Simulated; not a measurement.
ZrSeS under changes of volume

One of the cells (25.311 Å³/atom); the others are scaled copies at fixed shape and fractional positions:

```
Zr Se S
1.0
     3.75002    0.00000    0.00000
    -1.87501    3.24762    0.00000
     0.00000    0.00000    6.23482
Zr Se S
1 1 1
Cartesian
  0.0000 0.0000 0.0780
  1.8750 1.0825 4.6972
  0.0000 2.1651 1.4596
```

The cell comes from a database or a generator and needn't be the stable form of this composition.

* Program: an electronic-structure code
* Functional: r2SCAN
* Potentials or basis: all-electron LAPW, scalar-relativistic
* Cutoff: 213 eV (chosen from the basis error)
* Basis error allowed: 0.002 eV/atom
* k mesh: 8 × 8 × 5
* Occupations: fermi-dirac, width 0.05 eV
* Spin: no spin polarisation

```tsv
volume (Å³/atom)	energy over the lowest point (meV/atom)	pressure (GPa)	gap on the mesh (eV)	largest force (eV/Å)
23.792	26.76	6.0	0.94	0.750
24.298	11.40	3.8	0.97	0.474
24.804	?	?	?	?
25.311	0.00	0.0	1.02	0.021
25.817	2.72	-1.7	1.04	0.242
26.323	10.34	-3.1	1.06	0.448
26.829	22.40	-4.5	1.08	0.640
```

Task: What does the run at 24.804 Å³/atom give?

Result: Energy over the lowest point 2.70 meV/atom; pressure 1.8 GPa; gap on the mesh 1.00 eV; largest force 0.218 eV/Å.

Worked out: A Birch-Murnaghan fit of order 3 (a polynomial in V^(-2/3)) to the other rows has its minimum at 25.30 Å³/atom with B0 = V·E''(V) = 86 GPa and B' = 4.1 at fixed shape and positions, which overstates the stiffness. It gives 2.70 meV/atom at 24.804 Å³/atom, against the run's 2.70, and -dE/dV = 1.8 GPa, against 1.8. A straight line through the other rows of the gap, of slope 1.16 eV per unit of ln V, gives 0.99 eV, against the run's 1.00.

Energies are extrapolated to zero smearing.

Caveats: an odd mesh through Γ misses points on the zone boundary, where band edges often lie. Spin-orbit coupling on Se, Zr is left out.

Run times: 7 timed runs behind this (r2SCAN single point; inputs of 3 atoms) took 43 to 60 s of wall time each (median 49 s), on 2 threads of Intel Xeon at 2.5 GHz (Skylake/Cascade Lake). Launch command: `dft run input.yaml --threads 2 --pin off --max-ram 8192MiB --backend cpu --events-out ev --progress --plain --runs-dir out`. The hosts were shared, so the times are rough. The program was a development build.
